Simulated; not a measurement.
# TiAg (P4/nmm): further runs

One crystal, TiAg, is run at these levels: LDA; tasks: single point, equation of state.

All numbers are computed with an electronic-structure code; they aren't measurements. Logs are shortened: lines on timing, memory, paths and dates and some standing lists are left out, and cuts for length are marked.

## 1. Starting point

It takes space group P4/nmm (No. 129, tetragonal). Conventional cell: a = 2.904 Å, b = 2.904 Å, c = 8.133 Å, α = 90.00°, β = 90.00°, γ = 90.00°. Around Ag (site symmetry 4mm) lie 8 Ag at 2.90 to 2.91 Å and 4 Ti at 2.93 Å. Around Ti (site symmetry 4mm) lie 8 Ti at 2.79 to 2.90 Å and 4 Ag at 2.93 Å.

The cell comes from a database or a generator and needn't be the stable form of this composition.

## 2. Single point, LDA, 16.12 Å³/atom (volume scaled by 0.94)

The input, input.yaml:

```yaml
crystal:
  lattice:
    - [2.8445340836, 0.0, 0.0]
    - [0.0, 2.8445340836, 0.0]
    - [0.0, 0.0, 7.9666828165]
  atoms:
    - { symbol: Ag, position: [0.5, 0.0, 0.6267486] }
    - { symbol: Ag, position: [0.0, 0.5, 0.3732514] }
    - { symbol: Ti, position: [0.5, 0.0, 0.116512] }
    - { symbol: Ti, position: [0.0, 0.5, 0.883488] }
hamiltonian:
  xc: lda
  pseudopotentials: { kind: paw }
kpoints:
  mp_grid: { grid: [9, 9, 4] }
scf:
  occupations: { method: fermi_dirac, width: 0.05 }
output:
  forces: true
  stress: true
  eigenvalues: true
  write_density: true
  write_potential: true
  elf: true
  volumetric_format: npy
```

Potentials or basis: built-in PAW.

Launch:

```bash
$ dft run input.yaml --threads 2 --pin off --max-ram 5632MiB --backend cpu --events-out ev --progress --plain --runs-dir out
```

Log:

```text
Warning: RAYON_NUM_THREADS=2 ignored (pool sized by the plan → 2); use --threads N
Engine: dft, aarch64-unknown-linux-gnu
Pseudopotentials: kind: paw
Pseudopotential: Ag, paw, valence charge 19, recommended cutoff 420 eV (normal), Ag.paw
Pseudopotential: Ti, paw, valence charge 12, recommended cutoff 420 eV (normal), Ti.paw
Functional definition: SPW92
  exchange = slater_x
  correlation = pw_c
Crystal: 4 atoms, lattice volume = 64.461 Å³
Basis set: ecut = 420 eV, 1263 PW (Γ)
Bands: 38, of which v1, the nominal top of the filled ones, is band 31 counted from 1 (30 counted from 0)
Symmetry: 16 space group operations
Space group: P4/nmm (ITA 129), of the structure as read, at distance tolerance 4.0e-5 Å
k-points: 45 of 324
Non-local potential: Ag, projectors of the file, l = 0: 3, l = 1: 2, l = 2: 2, l = 3: 1
Non-local potential: Ti, projectors of the file, l = 0: 3, l = 1: 2, l = 2: 3, l = 3: 1
PAW form: soft (Blöchl's): semilocal exchange-correlation on the pseudo side does not see the compensation charge
PAW frozen core: Ag, regenerated for the run's functional, and the local potential with it (the file was generated under x = pbe(κ = 0.804, μ = 0.2195149727645171), c = pbe(β = 0.06672455060314922))
PAW frozen core: Ti, regenerated for the run's functional, and the local potential with it (the file was generated under x = pbe(κ = 0.804, μ = 0.2195149727645171), c = pbe(β = 0.06672455060314922))
PAW one-centre angular grid: Ag, 590 points (default); XC on 64 Gauss nodes
PAW one-centre angular grid: Ti, 590 points (default); XC on 64 Gauss nodes
Initial density: superposition of atomic densities (neutral atoms: chi_scale 0, normalization atom), corrected by the library's trained network
Initial wavefunctions: pseudopotential atomic-orbital guess
Functional: x = slater, c = lda
SCF iter   1: F=—  HF=-19817.310314 eV  |F-HF|=—  |Δ(HF+E_count)|=         —  Δρ=1.19e-2  dr2=9.11e-2  ethr=1.77e-3  ⟨swp⟩=3.7  Hψ=5208  notcnv=0
preconditioner: auto → Kerker (q_TF=auto, 2.711 Å⁻¹)  [metal: Δε(μ)=0.011 eV  Ē_g=5.726 eV  σ=0.050 eV  W_gap=0.05  n_scr=18 (ndim 8)  ℏωp=25.3 eV  f_vac=0.000  D(μ)=1.35/eV (n_scr^D=4)]
SCF iter   2: F=—  HF=-19817.296509 eV  |F-HF|=—  |Δ(HF+E_count)|=   1.38e-2  Δρ=5.00e-3  dr2=1.65e-2  ethr=1.47e-4  ⟨swp⟩=2.7  Hψ=3031  notcnv=0  defer=14
SCF iter   3: F=—  HF=-19817.294666 eV  |F-HF|=—  |Δ(HF+E_count)|=   1.84e-3  Δρ=1.52e-3  dr2=2.50e-3  ethr=2.67e-5  ⟨swp⟩=1.8  Hψ=1971  notcnv=0  defer=14
SCF iter   4: F=—  HF=-19817.294452 eV  |F-HF|=—  |Δ(HF+E_count)|=   2.14e-4  Δρ=2.64e-4  dr2=1.99e-4  ethr=4.03e-6  ⟨swp⟩=1.5  Hψ=1740  notcnv=0  defer=14
SCF iter   5: F=—  HF=-19817.294427 eV  |F-HF|=—  |Δ(HF+E_count)|=   2.58e-5  Δρ=8.24e-5  dr2=1.35e-5  ethr=3.20e-7  ⟨swp⟩=2.0  Hψ=2095  notcnv=0  defer=14
SCF iter   6: F=—  HF=-19817.294418 eV  |F-HF|=—  |Δ(HF+E_count)|=   9.02e-6  Δρ=2.06e-5  dr2=2.91e-7  ethr=2.18e-8  ⟨swp⟩=2.0  Hψ=1838  notcnv=0  defer=14
SCF iter   7: F=-19817.294418 eV  HF=-19817.294418 eV  |F-HF|=1.93e-8  |Δ(HF+E_count)|=   3.92e-8  Δρ=6.30e-6  dr2=2.70e-8  ethr=1.61e-10  ⟨swp⟩=8.6  Hψ=10169  notcnv=0
SCF 1 converged in 7 iterations: F = -19817.294418 eV  dr2 = 2.70e-8
SCF converged after 7 iterations
Free energy (F): -19817.294418 eV
Harris-Foulkes:  -19817.294418 eV  (|F-HF|=1.93e-8)
Internal energy: -19817.282741 eV  (E = F + TS)
E sigma→0 (E₀):  -19817.288579 eV
Entropy (-TS):   -0.011676 eV (-2.919 meV/atom)
Fermi energy:    16.442460 eV
--- Per-component energies (eV) ---
  E_band       = -759.290650
  E_kinetic    = 1603.562699
  E_local      = -6521.702376  (includes V_loc(G=0)·N_el)
  E_nonlocal   = 194.211056
  E_hartree    = 2923.876011
  E_xc         = -563.673240
  E_vxc        = -716.396570  (∫ρ·V_xc dr)
  E_paw        = -9536.541761  (= ΣΔE_a)
  E_vpaw       = -1166.713101  (= ΣTr[D̂ρ^β])
  E_aug_tail   = 0.000733  (compensation charges beyond the density's cutoff)
  E_ewald      = -7919.117380
  E_core_change = 2.101516  (= ΣΔE_core)
  E_smearing   = -0.011676  (= −TS)
  E_closure    = -0.000000  (closes the sum)
  Σ components = -19817.294418   (vs F -19817.294418, Δ=0.00e0)
--- Forces (eV/Å), atoms counted from 1 ---
  atom   1  Ag     0.00000000     0.00000000     0.02825615
  atom   2  Ag     0.00000000     0.00000000    -0.02825615
  atom   3  Ti     0.00000000     0.00000000    -0.01093409
  atom   4  Ti     0.00000000     0.00000000     0.01093409
  max |Σ_I F_I| component: 0.00e0 eV/Å
--- Stress (GPa, compression-positive) ---
       -1.125445       0.000000       0.000000
        0.000000      -1.125445       0.000000
        0.000000       0.000000      -0.481141
  P = ⅓ Tr σ = -0.9107 GPa (-9.107 kbar)
--- Band table (eV; the first three rows and the last of 45) ---
  k-point 0: bands = ["-75.9086", "-75.8947", "-39.8077", "-39.6428", "-39.4779", "-39.4002", "-39.4002", "-39.3832", "-39.3632", "-39.3632", "-16.5341", "-16.1703", "-16.1703", "-16.0520", "-15.9443", "-15.9443", "8.5904", "9.6734", "9.7984", "10.5906", "10.9984", "11.5037", "11.5037", "11.8302", "12.4180", "12.5706", "12.5706", "12.8184", "12.8278", "14.7887", "15.3093", "16.5774", "17.6763", "17.6763", "18.0679", "18.9962", "19.2374", "19.5326"]
  k-point 1: bands = ["-75.9086", "-75.8947", "-39.8070", "-39.6453", "-39.4743", "-39.4002", "-39.4002", "-39.3850", "-39.3632", "-39.3632", "-16.5341", "-16.1703", "-16.1703", "-16.0521", "-15.9443", "-15.9443", "8.6890", "9.6635", "9.8008", "10.5865", "10.7868", "11.4742", "11.5046", "11.5046", "12.4182", "12.5684", "12.5684", "12.8276", "13.4950", "14.7976", "15.4507", "16.5687", "17.7037", "17.7037", "17.7076", "18.9838", "18.9969", "19.4859"]
  k-point 2: bands = ["-75.9086", "-75.8947", "-39.8062", "-39.6477", "-39.4706", "-39.4002", "-39.4002", "-39.3870", "-39.3632", "-39.3632", "-16.5340", "-16.1703", "-16.1703", "-16.0521", "-15.9443", "-15.9443", "8.8134", "9.6373", "9.8032", "10.5272", "10.5823", "11.3530", "11.5054", "11.5054", "12.4183", "12.5661", "12.5661", "12.8274", "13.9776", "14.8066", "15.7816", "16.5599", "17.0789", "17.7323", "17.7323", "18.8450", "18.9976", "19.4382"]
  k-point 44: bands = ["-75.8880", "-75.8875", "-39.6123", "-39.6073", "-39.5003", "-39.4998", "-39.4497", "-39.4460", "-39.4212", "-39.4167", "-16.6235", "-16.6209", "-16.2976", "-16.2586", "-16.1940", "-16.1563", "9.8761", "9.8797", "10.0671", "10.0709", "11.5897", "11.6350", "12.0122", "12.0137", "13.1022", "13.2279", "14.6297", "14.6888", "15.4276", "15.4876", "16.2844", "16.8999", "19.0093", "19.0654", "19.5995", "20.1010", "20.2271", "20.6299"]
```

Run time: 3 s. Hardware: 2 threads of Arm Neoverse V2, shared host; peak memory 0.39 GiB.

What came out:

```yaml
Free_energy: -19817.2944 eV
Pressure: -0.9 GPa
Largest_force: 0.028 eV/Å
Band_gap_on_the_k_mesh: none (metal or under the smearing width)
```

Caveat: the PAW data sets come from PBE, with cores solved anew for the run's functional, which leaves a small shift of forces and pressure.

## 3. Single point, LDA, 16.46 Å³/atom (volume scaled by 0.96)

input.yaml: that of step 2 with these lines changed.

```diff
@@ -2,5 +2,5 @@
   lattice:
-    - [2.8445340836, 0.0, 0.0]
-    - [0.0, 2.8445340836, 0.0]
-    - [0.0, 0.0, 7.9666828165]
+    - [2.8645666738, 0.0, 0.0]
+    - [0.0, 2.8645666738, 0.0]
+    - [0.0, 0.0, 8.0227880652]
   atoms:
@@ -21,5 +21 @@
   eigenvalues: true
-  write_density: true
-  write_potential: true
-  elf: true
-  volumetric_format: npy
```

Potentials or basis: built-in PAW.

Launch:

```bash
$ dft run input.yaml --threads 2 --pin off --max-ram 5632MiB --backend cpu --events-out ev --progress --plain --runs-dir out
```

Wall time 2.2 s (2 threads of Arm Neoverse V2, shared host); peak memory 0.38 GiB.

Results (log left out):

| Quantity | Value |
| --- | --- |
| Free energy | -19817.2750 eV |
| Pressure | -3.6 GPa |
| Largest force | 0.058 eV/Å |
| Band gap on the k mesh | none (metal or under the smearing width) |

Caveat: the PAW data sets come from PBE, with cores solved anew for the run's functional, which leaves a small shift of forces and pressure.

## 4. Single point, LDA, 16.80 Å³/atom (volume scaled by 0.98)

input.yaml: that of step 3 with these lines changed.

```diff
@@ -2,5 +2,5 @@
   lattice:
-    - [2.8645666738, 0.0, 0.0]
-    - [0.0, 2.8645666738, 0.0]
-    - [0.0, 0.0, 8.0227880652]
+    - [2.8843229304, 0.0, 0.0]
+    - [0.0, 2.8843229304, 0.0]
+    - [0.0, 0.0, 8.0781193865]
   atoms:
```

Launch:

```bash
$ dft run input.yaml --threads 2 --pin off --max-ram 5632MiB --backend cpu --events-out ev --progress --plain --runs-dir out
```

It took 2.3 s on 2 threads of Arm Neoverse V2, shared host; peak memory 0.38 GiB.

Results (log left out):

```yaml
Free_energy: -19817.2340 eV
Pressure: -5.9 GPa
Largest_force: 0.105 eV/Å
Band_gap_on_the_k_mesh: none (metal or under the smearing width)
```

Caveat: the PAW data sets come from PBE, with cores solved anew for the run's functional, which leaves a small shift of forces and pressure.

## 5. Single point, LDA, 17.14 Å³/atom

input.yaml: that of step 4 with these lines changed.

```diff
@@ -2,5 +2,5 @@
   lattice:
-    - [2.8843229304, 0.0, 0.0]
-    - [0.0, 2.8843229304, 0.0]
-    - [0.0, 0.0, 8.0781193865]
+    - [2.90381219, 0.0, 0.0]
+    - [0.0, 2.90381219, 0.0]
+    - [0.0, 0.0, 8.13270293]
   atoms:
```

Launch:

```bash
$ dft run input.yaml --threads 2 --pin off --max-ram 5632MiB --backend cpu --events-out ev --progress --plain --runs-dir out
```

It took 2.3 s on 2 threads of Arm Neoverse V2, shared host; peak memory 0.39 GiB.

Results (log left out):

| Property | Result |
| --- | --- |
| Free energy | -19817.1740 eV |
| Pressure | -8.0 GPa |
| Largest force | 0.150 eV/Å |
| Band gap on the k mesh | none (metal or under the smearing width) |

Caveat: the PAW data sets come from PBE, with cores solved anew for the run's functional, which leaves a small shift of forces and pressure.

## 6. Single point, LDA, 17.49 Å³/atom (volume scaled by 1.02)

input.yaml: that of step 5 with these lines changed.

```diff
@@ -2,5 +2,5 @@
   lattice:
-    - [2.90381219, 0.0, 0.0]
-    - [0.0, 2.90381219, 0.0]
-    - [0.0, 0.0, 8.13270293]
+    - [2.9230432948, 0.0, 0.0]
+    - [0.0, 2.9230432948, 0.0]
+    - [0.0, 0.0, 8.1865634594]
   atoms:
@@ -21 +21,5 @@
   eigenvalues: true
+  write_density: true
+  write_potential: true
+  elf: true
+  volumetric_format: npy
```

Potentials or basis: built-in PAW.

Launch:

```bash
$ dft run input.yaml --threads 2 --pin off --max-ram 5632MiB --backend cpu --events-out ev --progress --plain --runs-dir out
```

Wall time 3.3 s (2 threads of Arm Neoverse V2, shared host); peak memory 0.4 GiB.

It converged, with:

- Free energy: -19817.0971 eV
- Pressure: -9.9 GPa
- Largest force: 0.195 eV/Å
- Band gap on the k mesh: none (metal or under the smearing width)

Caveat: the PAW data sets come from PBE, with cores solved anew for the run's functional, which leaves a small shift of forces and pressure.

## 7. Single point, LDA, 17.83 Å³/atom (volume scaled by 1.04)

input.yaml: that of step 6 with these lines changed.

```diff
@@ -2,5 +2,5 @@
   lattice:
-    - [2.9230432948, 0.0, 0.0]
-    - [0.0, 2.9230432948, 0.0]
-    - [0.0, 0.0, 8.1865634594]
+    - [2.9420246272, 0.0, 0.0]
+    - [0.0, 2.9420246272, 0.0]
+    - [0.0, 0.0, 8.239724452]
   atoms:
```

Launch:

```bash
$ dft run input.yaml --threads 2 --pin off --max-ram 5632MiB --backend cpu --events-out ev --progress --plain --runs-dir out
```

Wall time 3.7 s (2 threads of Arm Neoverse V2, shared host); peak memory 0.4 GiB.

Results (log left out):

- Free energy: -19817.0053 eV
- Pressure: -11.5 GPa
- Largest force: 0.238 eV/Å
- Band gap on the k mesh: none (metal or under the smearing width)

Caveat: the PAW data sets come from PBE, with cores solved anew for the run's functional, which leaves a small shift of forces and pressure.

## 8. Single point, LDA, 18.17 Å³/atom (volume scaled by 1.06)

input.yaml: that of step 7 with these lines changed.

```diff
@@ -2,5 +2,5 @@
   lattice:
-    - [2.9420246272, 0.0, 0.0]
-    - [0.0, 2.9420246272, 0.0]
-    - [0.0, 0.0, 8.239724452]
+    - [2.9607641428, 0.0, 0.0]
+    - [0.0, 2.9607641428, 0.0]
+    - [0.0, 0.0, 8.2922081884]
   atoms:
@@ -21,5 +21 @@
   eigenvalues: true
-  write_density: true
-  write_potential: true
-  elf: true
-  volumetric_format: npy
```

Launch:

```bash
$ dft run input.yaml --threads 2 --pin off --max-ram 5632MiB --backend cpu --events-out ev --progress --plain --runs-dir out
```

It took 2.5 s on 2 threads of Arm Neoverse V2, shared host; peak memory 0.39 GiB.

It converged, with:

- Free energy: -19816.9003 eV
- Pressure: -13.0 GPa
- Largest force: 0.280 eV/Å
- Band gap on the k mesh: none (metal or under the smearing width)

Caveat: the PAW data sets come from PBE, with cores solved anew for the run's functional, which leaves a small shift of forces and pressure.

## 9. Equation of state, LDA

Potentials or basis: built-in PAW.

This step only gathers the single runs of the series.

Results:

- Equilibrium volume: 16.01 Å³/atom (rough: see the caveat)
- Bulk modulus at fixed shape and positions: 138 GPa (rough)

Energy against volume, from the lowest point:
| volume (Å³/atom) | energy (meV/atom) |
| --- | --- |
| 16.115 | 0.00 |
| 16.458 | 4.86 |
| 16.801 | 15.10 |
| 17.144 | 30.11 |
| 17.487 | 49.34 |
| 17.830 | 72.29 |
| 18.173 | 98.54 |

Caveat: the minimum lies near or beyond the end of the volumes run; the cell was scaled at fixed shape and fractional positions, which overstates the stiffness of a crystal with free parameters, most of all of layers and chains.
